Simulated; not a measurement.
# K3RhF6: a trial structure relaxed

Aim: relax K3RhF6 from this start, structure listed in a database for this formula (Fm-3m, No. 225), and see where it ends.

Method: DFT PBE, scalar-relativistic, plane waves, PAW.

### Step 1. The system as given

It takes space group Fm-3m (No. 225, cubic). The conventional cell has a = 8.821 Å, b = 8.821 Å, c = 8.821 Å, α = 90.00°, β = 90.00°, γ = 90.00°. K (site symmetry -43m) has 12 F at 3.13 Å as nearest neighbours. K (site symmetry m-3m) has 6 F at 2.43 Å as nearest neighbours. Around Rh (site symmetry m-3m) lie 6 F at 1.98 Å. F (site symmetry 4mm) has 1 Rh at 1.98 Å and 1 K at 2.43 Å as nearest neighbours.

Coordinates:

```cif
data_structure
_symmetry_space_group_name_H-M 'P 1'
_symmetry_Int_Tables_number 1
_cell_length_a 6.2375
_cell_length_b 6.2375
_cell_length_c 6.2375
_cell_angle_alpha 60.000
_cell_angle_beta 60.000
_cell_angle_gamma 60.000
_cell_volume 171.60
loop_
_atom_site_label
_atom_site_type_symbol
_atom_site_fract_x
_atom_site_fract_y
_atom_site_fract_z
_atom_site_occupancy
K1 K 0.25000 0.25000 0.25000 1
K2 K 0.75000 0.75000 0.75000 1
K3 K 0.50000 0.50000 0.50000 1
Rh1 Rh 0.00000 0.00000 0.00000 1
F1 F 0.22407 0.22407 0.77593 1
F2 F 0.22407 0.77593 0.77593 1
F3 F 0.77593 0.77593 0.22407 1
F4 F 0.22407 0.77593 0.22407 1
F5 F 0.77593 0.22407 0.77593 1
F6 F 0.77593 0.22407 0.22407 1
```

### Step 2. A first look at the start

input.yaml reads:

```yaml
crystal:
  lattice:
    - [0.0, 4.41057351, 4.41057351]
    - [4.41057351, 0.0, 4.41057351]
    - [4.41057351, 4.41057351, 0.0]
  atoms:
    - { symbol: K, position: [0.25, 0.25, 0.25] }
    - { symbol: K, position: [0.75, 0.75, 0.75] }
    - { symbol: K, position: [0.5, 0.5, 0.5] }
    - { symbol: Rh, position: [0.0, 0.0, 0.0], spin: 1.0 }
    - { symbol: F, position: [0.22406612, 0.22406612, 0.77593388] }
    - { symbol: F, position: [0.22406612, 0.77593388, 0.77593388] }
    - { symbol: F, position: [0.77593388, 0.77593388, 0.22406612] }
    - { symbol: F, position: [0.22406612, 0.77593388, 0.22406612] }
    - { symbol: F, position: [0.77593388, 0.22406612, 0.77593388] }
    - { symbol: F, position: [0.77593388, 0.22406612, 0.22406612] }
basis:
  ecutwfc: 420
kpoints:
  mp_grid: { grid: [4, 4, 4] }
hamiltonian:
  xc: pbe
scf:
  occupations: { method: gaussian, width: 0.1 }
  lower_state_search: "off"
output:
  forces: true
  stress: true
  eigenvalues: true
  populations: true
magnetization:
  spin_polarized: true
```

The run is started by

```bash
dft run input.yaml --threads 1 --pin off --max-ram 2560MiB --backend cpu --events-out ev --progress --plain --runs-dir out
```

Standard output, shortened:

```text
Warning: RAYON_NUM_THREADS=1 ignored (pool sized by the plan → 1); use --threads N
[...]
Pseudopotentials: kind: paw
Pseudopotential: K, paw, valence charge 9, recommended cutoff 420 eV (normal), K.paw
Pseudopotential: Rh, paw, valence charge 17, recommended cutoff 420 eV (normal), Rh.paw
Pseudopotential: F, paw, valence charge 7, recommended cutoff 420 eV (normal), F.paw
Functional definition: PBE
[...]
Crystal: 10 atoms, lattice volume = 171.599 Å³
Basis set: ecut = 420 eV, 3383 PW (Γ), exchange–correlation on 90×90×90 points (8 copies of the dense FFT grid, shifted against one another)
Bands: 54, of which v1, the nominal top of the filled ones, is band 43 counted from 1 (42 counted from 0)
Symmetry: 48 space group operations
Space group: Fm-3m (ITA 225), of the structure as read, at distance tolerance 5.6e-5 Å
[...]
WARN: the starting moments were not kept: the SCF closed with an absolute magnetisation of 5.6e-6 μB, where they sum to 1 μB in size (1 site). That is at most 0.1 of that sum. Measured as dr2_m measures the in/out step, that magnetisation stands 5.5e-12 eV from none, at or under the [...]
  atom   5  F     -0.00000000    -0.00000000     0.15917919
  atom   6  F     -0.15917919    -0.00000000     0.00000000
  atom   7  F     -0.00000000    -0.00000000    -0.15917919
  atom   8  F     -0.00000000     0.15917919    -0.00000000
[...]
--- Stress (GPa, compression-positive) ---
        2.482554      -0.000000      -0.000000
        0.000000       2.482554       0.000000
       -0.000000       0.000000       2.482554
  P = ⅓ Tr σ = 2.4826 GPa (24.826 kbar)
--- Band table (eV; the first three rows and the last of 16) ---
[...]
--- Löwdin populations: 10 sites ---
  site symbol       q [e]    m [muB]
     0      K      8.1519    -0.0000
     1      K      8.1519    -0.0000
     2      K      8.1348    -0.0000
     3     Rh     15.6527    -0.0000
     4      F      7.5988     0.0000
     5      F      7.5988     0.0000
     6      F      7.5988     0.0000
     7      F      7.5988     0.0000
     8      F      7.5988     0.0000
     9      F      7.5988     0.0000
  spilling = 0.003675 (of n_electrons = 86.000000)
```

Wall time 16 s (1 thread of Arm Neoverse V2, shared host); peak memory 0.5 GiB.

Site by site:

```
atom  Löwdin electrons
  K1              8.15
  K2              8.15
  K3              8.13
 Rh4             15.65
  F5              7.60
  F6              7.60
  F7              7.60
  F8              7.60
  F9              7.60
 F10              7.60
```

The Löwdin counts miss 0.32 of the 86 electrons, which the atomic orbitals do not span, so they are no charges.

The probe gives pressure 2.5 GPa, largest force 0.16 eV/Å, gap on this mesh 2.24 eV. By this gap the next run takes a mesh of 6×6×6 and a smearing of 0.02 eV.

[end of part 1 of 3]
